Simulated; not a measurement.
SrC2 (I4/mmm) from a database of computed structures at its r2SCAN geometry, run at 4 levels of theory. No magnetic order and no zero-point or thermal motion.

The r2SCAN input:
```yaml
crystal:
  lattice:
    - [-2.0504760916, 2.0504760916, 3.4029309024]
    - [2.0504760916, -2.0504760916, 3.4029309024]
    - [2.0504760916, 2.0504760916, -3.4029309024]
  atoms:
    - { symbol: Sr, position: [0.0, 0.0, 0.0] }
    - { symbol: C, position: [0.4079583394, 0.4079583394, 0.0] }
    - { symbol: C, position: [0.5920416606, 0.5920416606, 0.0] }
kpoints:
  mp_grid: { grid: [8, 8, 8] }
  band_path:
    path:
      - [0.0, 0.0, 0.0]
      - [0.0, 0.0, 0.5]
      - [0.25, 0.25, 0.25]
      - [0.0, 0.5, 0.0]
      - [0.5, 0.5, -0.5]
      - [0.3407701738, 0.6592298262, -0.3407701738]
      - [-0.3407701738, 0.3407701738, 0.3407701738]
      - [-0.1815403476, 0.1815403476, 0.5]
      - [0.5, 0.5, -0.1815403476]
      - [0.390625, 0.390625, -0.390625]
    npoints: 1
hamiltonian:
  xc: r2scan
scf:
  occupations: { method: fixed }
  n_extra_bands: 4
output:
  forces: true
  stress: true
  eigenvalues: true
  write_density: true
  write_potential: true
  elf: true
  volumetric_format: npy
```

Main results, then, where recorded, the levels near the gap in eV from the Fermi energy (columns number the bands from 0), one row a point of the path (Γ, X, P, N, M, S, S₀, R, G, Γ–M (0.78)):
```
Crystal: 3 atoms, lattice volume = 57.230 Å³
Symmetry: 16 space group operations
Space group: I4/mmm (ITA 139)
```
```
Basis set: ecut = 500 eV, 1461 PW (Γ)
k-points: 59 of 512
SCF converged after 6 iterations
Free energy (F): -4058.869477 eV
Fermi energy:    4.455906 eV
--- Forces (eV/Å), atoms counted from 1 ---
  atom   1  Sr      0.00000      0.00000      0.00000
  atom   2  C       0.00000      0.00000      0.00252
  atom   3  C       0.00000      0.00000    -0.00252
--- Stress (GPa, compression-positive) ---
       -0.003030       0.000000       0.000000
        0.000000      -0.003030       0.000000
        0.000000       0.000000      -0.012568
  P = ⅓ Tr σ = -0.0062 GPa (-0.062 kbar)
```
```tsv
band_5	band_6	band_7	band_8	band_9	band_10	band_11
-2.614	-2.130	-0.802	-0.802	3.960	3.960	5.149
-3.055	-1.861	-1.129	-0.790	2.006	6.582	8.100
-3.499	-1.599	-1.599	-0.146	3.848	3.848	8.407
-3.943	-2.131	-1.597	-0.350	5.267	6.412	7.080
-3.922	-1.181	-1.181	-0.019	3.886	6.796	7.478
-3.694	-2.124	-1.502	-0.324	5.724	5.843	6.862
-3.694	-2.124	-1.502	-0.324	5.724	5.843	6.862
-3.430	-1.742	-1.737	-0.474	3.428	6.837	7.161
-3.430	-1.742	-1.737	-0.474	3.428	6.837	7.161
-3.971	-1.153	-1.153	0.003	3.995	6.765	6.946
```

The r2SCAN gap is indirect, 2.00 eV (Γ–M (0.78 of the way from Γ) to X), below the direct gap of 2.80 eV at X.

Q: Another run on the same cell gave
```
Basis set: ecut = 420 eV, 1143 PW (Γ)
k-points: 30 of 216
hybrid outer 1: dexx = +4.648e-3 eV, tail = 7.47e-6 eV
hybrid outer 2: dexx = +1.348e-7 eV, tail = 3.55e-9 eV, Δε = 7.87e-4 eV, ΔF = 8.96e-4 eV/Å
hybrid SCF converged: 2 outer / 10 inner (+2 warm-up)
Free energy (F): -4048.698764 eV
Fermi energy:    3.755014 eV
--- Forces (eV/Å), atoms counted from 1 ---
  atom   1  Sr      0.00000      0.00000      0.00000
  atom   2  C       0.00000      0.00000      0.22020
  atom   3  C       0.00000      0.00000    -0.22020
--- Stress (GPa, compression-positive) ---
        0.145165       0.000000       0.000000
        0.000000       0.145165       0.000000
        0.000000       0.000000      -1.146228
  P = ⅓ Tr σ = -0.2853 GPa (-2.853 kbar)
```
```tsv
band_5	band_6	band_7	band_8	band_9	band_10	band_11
-2.500	-2.275	-0.562	-0.562	5.032	5.032	6.100
-2.984	-1.707	-0.923	-0.828	2.969	7.815	9.077
-3.470	-1.415	-1.415	-0.149	4.870	4.870	9.403
-3.943	-1.994	-1.409	-0.352	6.358	7.656	8.069
-3.926	-0.970	-0.970	0.000	4.780	7.461	8.820
-3.671	-1.995	-1.312	-0.316	6.659	6.974	8.122
-3.671	-1.995	-1.312	-0.316	6.659	6.974	8.122
-3.383	-1.591	-1.575	-0.469	4.444	8.090	8.137
-3.383	-1.591	-1.575	-0.469	4.444	8.090	8.137
-3.981	-0.939	-0.939	0.019	4.892	7.452	8.204
```
Which level of theory and mesh gave it?

A: It is HSE06, judged by the exchange loop and the size of the gap (a near hybrid could fit too), on 6×6×6; the blocks that differ from the first input, but for the band path:
```yaml
kpoints:
  mp_grid: { grid: [6, 6, 6] }
hamiltonian:
  xc: hse06
```
With HSE06 the valence top lies at Γ–M (0.78 of the way from Γ) and the conduction bottom at X, 2.95 eV higher; the smallest vertical gap, at X, is 3.80 eV. The mean pressure at these positions is -0.3 GPa, compression counted positive. The stress of a hybrid is loosely converged here.

Q: In the first input these blocks are replaced (the band path and keys that only write files left aside):
```yaml
kpoints:
  mp_grid: { grid: [6, 6, 6] }
hamiltonian:
  xc: hse06
scf:
  occupations: { method: fixed }
  n_extra_bands: 8
magnetization:
  noncollinear: true
  spin_orbit: true
output:
  eigenvalues: true
```
What comes out?

A:
```
Basis set: ecut = 420 eV, 1143 PW (Γ)
k-points: 30 of 216
Exchange kernel: α = 0.2500, screened, ω = 0.2079 Å⁻¹, Wigner–Seitz truncation, v(0) = 1046.8295 eV·Å³, q-mesh 6×6×6
hybrid outer 1: dexx = +4.639e-3 eV, tail = 1.03e-5 eV
hybrid outer 2: dexx = +1.155e-7 eV, tail = 1.25e-7 eV, Δε = 8.41e-4 eV
hybrid SCF converged: 2 outer / 8 inner (+5 warm-up)
Free energy (F): -4047.829826 eV
Fermi energy:    3.755320 eV
```
```tsv
band_10	band_11	band_12	band_13	band_14	band_15	band_16	band_17	band_18	band_19	band_20	band_21	band_22	band_23
-2.500	-2.500	-2.274	-2.274	-0.575	-0.575	-0.549	-0.549	5.027	5.027	5.037	5.037	6.100	6.100
-2.985	-2.985	-1.707	-1.707	-0.921	-0.921	-0.828	-0.828	2.969	2.969	7.815	7.815	9.078	9.078
-3.470	-3.470	-1.445	-1.445	-1.385	-1.385	-0.148	-0.148	4.869	4.869	4.872	4.872	9.404	9.404
-3.943	-3.943	-1.994	-1.994	-1.409	-1.409	-0.352	-0.352	6.357	6.357	7.655	7.655	8.069	8.069
-3.926	-3.926	-0.991	-0.991	-0.948	-0.948	0.000	0.000	4.780	4.780	7.461	7.461	8.815	8.815
-3.670	-3.670	-1.995	-1.995	-1.312	-1.312	-0.316	-0.316	6.659	6.659	6.973	6.973	8.122	8.122
-3.670	-3.670	-1.995	-1.995	-1.312	-1.312	-0.316	-0.316	6.659	6.659	6.973	6.973	8.122	8.122
-3.383	-3.383	-1.594	-1.594	-1.571	-1.571	-0.469	-0.469	4.444	4.444	8.090	8.090	8.138	8.138
-3.383	-3.383	-1.594	-1.594	-1.571	-1.571	-0.469	-0.469	4.444	4.444	8.090	8.090	8.138	8.138
-3.981	-3.981	-0.960	-0.960	-0.919	-0.919	0.020	0.020	4.892	4.892	7.452	7.452	8.197	8.197
```
The HSE06+SOC gap is indirect, 2.95 eV (Γ–M (0.78 of the way from Γ) to X), below the direct gap of 3.80 eV at X.

Q: Another run on the same cell gave
```
Basis set: ecut = 420 eV, 1143 PW (Γ)
k-points: 30 of 216
hybrid outer 1: dexx = +6.569e-3 eV, tail = 1.08e-5 eV
hybrid outer 2: dexx = +3.942e-7 eV, tail = 6.60e-9 eV, Δε = 7.72e-4 eV, ΔF = 1.01e-4 eV/Å
hybrid SCF converged: 2 outer / 11 inner (+2 warm-up)
Free energy (F): -4048.625805 eV
Fermi energy:    3.349194 eV
--- Forces (eV/Å), atoms counted from 1 ---
  atom   1  Sr      0.00000      0.00000      0.00000
  atom   2  C       0.00000      0.00000      0.25166
  atom   3  C       0.00000      0.00000    -0.25166
--- Stress (GPa, compression-positive) ---
        0.092553       0.000000       0.000000
        0.000000       0.092553       0.000000
        0.000000       0.000000      -1.269097
  P = ⅓ Tr σ = -0.3613 GPa (-3.613 kbar)
```
```tsv
band_5	band_6	band_7	band_8	band_9	band_10	band_11
-2.493	-2.304	-0.541	-0.541	5.804	5.804	6.866
-2.982	-1.716	-0.907	-0.836	3.712	8.611	9.865
-3.475	-1.416	-1.416	-0.146	5.636	5.636	10.193
-3.963	-2.003	-1.409	-0.355	7.128	8.449	8.844
-3.942	-0.959	-0.959	0.000	5.527	8.215	9.626
-3.685	-2.007	-1.308	-0.318	7.421	7.750	8.918
-3.685	-2.007	-1.308	-0.318	7.421	7.750	8.918
-3.391	-1.593	-1.581	-0.471	5.204	8.889	8.906
-3.391	-1.593	-1.581	-0.471	5.204	8.889	8.906
-3.998	-0.928	-0.928	0.021	5.640	8.206	9.002
```
Which level of theory and mesh gave it?

A: It is PBE0, judged by the exchange loop and the size of the gap (a near hybrid could fit too), on 6×6×6; the blocks that differ from the first input, but for the band path:
```yaml
kpoints:
  mp_grid: { grid: [6, 6, 6] }
hamiltonian:
  xc: pbe0
```
The PBE0 gap is indirect, 3.69 eV (Γ–M (0.78 of the way from Γ) to X), below the direct gap of 4.55 eV at X. The mean pressure at these positions is -0.4 GPa, compression counted positive. (The program warns that its thresholds are loose for a hybrid's stress.)

The hybrids run on coarser meshes, which limits their stresses and small splittings of levels.

Totals of different functionals, or with and without spin-orbit coupling, can't be compared.

Only the levels marked +SOC include spin-orbit coupling.

The meshes of the hybrids are coarse, so their gaps aren't converged to the digits shown.

Run times: 7 timed runs behind this (inputs of 3 atoms) took 2.1 s to 4.5 min of wall time each (median 15 s), on 2 threads of Arm Neoverse N1 or Arm Neoverse V2. For example: PBE band structure, 2.1 s; r2SCAN single point, 4.8 s; PBE relaxation, 12 s; r2SCAN relaxation, 15 s; HSE06 single point, 55 s; PBE0 single point, 56 s. Launch command: `dft run input.yaml --threads 2 --pin off --max-ram 2211MiB --backend cpu --events-out ev --progress --plain --runs-dir out`. The times give a sense of scale, and aren't a controlled comparison. The hosts were shared, and the program was a development build.
